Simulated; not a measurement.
**YTe on a mismatched substrate**

All numbers below come from DFT r2SCAN, scalar-relativistic, plane waves, PAW. (500 eV cutoff, 12×12×8 k-mesh, Gaussian smearing of 0.10 eV, no spin polarisation)

Starting point, cell and atoms relaxed:

```xyz
4
Lattice="3.0824 3.0824 0.0000 -3.0824 3.0824 0.0000 0.0000 0.0000 6.1648" Properties=species:S:1:pos:R:3 pbc="T T T"
Y     0.0000    0.0000    0.0000
Y     0.0000    3.0824    3.0824
Te    0.0000    3.0824    0.0000
Te    0.0000    0.0000    3.0824
```

The a-b plane is strained alike in both directions, as on a substrate, while c and the atoms relax within the symmetry that the strain leaves. Stress is positive in compression; energies are free energies at the smearing used, per atom. In a metal the modulus and the response of c depend on the k mesh and the smearing, and in simple metals such as Al they can be off by tens of per cent.

| strain (%) | c (Å) | σ in plane (GPa) | ΔE (meV/atom) |
| --- | --- | --- | --- |
| -3.0 | 6.2041 | 6.52 | 32.94 |
| -1.5 | 6.1855 | 2.95 | 7.77 |
| +0.0 | 6.1648 | 0.01 | 0.00 |
| +1.5 | 6.1449 | -2.37 | 6.76 |
| +3.0 | 6.1235 | -4.30 | 25.57 |

Q: Get the biaxial modulus twice, from the stresses and from the energies of the innermost pair.

A: From stress: M = −Δσ/Δε = (2.95 − (-2.37)) / 0.030 = 177 GPa. Two in-plane directions each store σε/2, so the energy density is Mε²: M = (mean ΔE)/(V ε²) = 7.27 meV / (29.287 Å³ × 0.015²) × 0.16022 GPa Å³/meV = 177 GPa. The two agree.

Q: How well does Mε², with M from the stresses, predict the outermost points?

A: 29.2 meV predicted against 32.9 computed at -3.0 %; 29.2 meV predicted against 25.6 computed at +3.0 %. Compression costs more than stretching, the usual sign of bonds that stiffen as they shorten.

Q: How does c respond, and up to what thickness can a film with 1 % or 2 % misfit stay coherent on a thick substrate?

A: c answers with ε_c = −0.22 ε. In an isotropic solid that ratio is 2ν/(1 − ν), so ν = r/(2 + r) = 0.10. A film of thickness h stores Mε²h per area, 17.7 mJ/m² per nm at 1 %. The Matthews–Blakeslee balance for pure edge misfit dislocations, h = b/(8πf(1 + ν)) × (ln(h/b) + 1), with b taken as the in-plane vector a = 4.36 Å, solved by iteration, gives 5.6 nm at f = 1 % and 2.0 nm at 2 %. This is an isotropic estimate in which the moduli cancel; the real Burgers vector, glide system, anisotropy and slow kinetics can shift it by a factor of a few, mostly upward.

Cost: 5 runs of about 24 core-minutes in all, on Arm Neoverse V1 (shared hosts).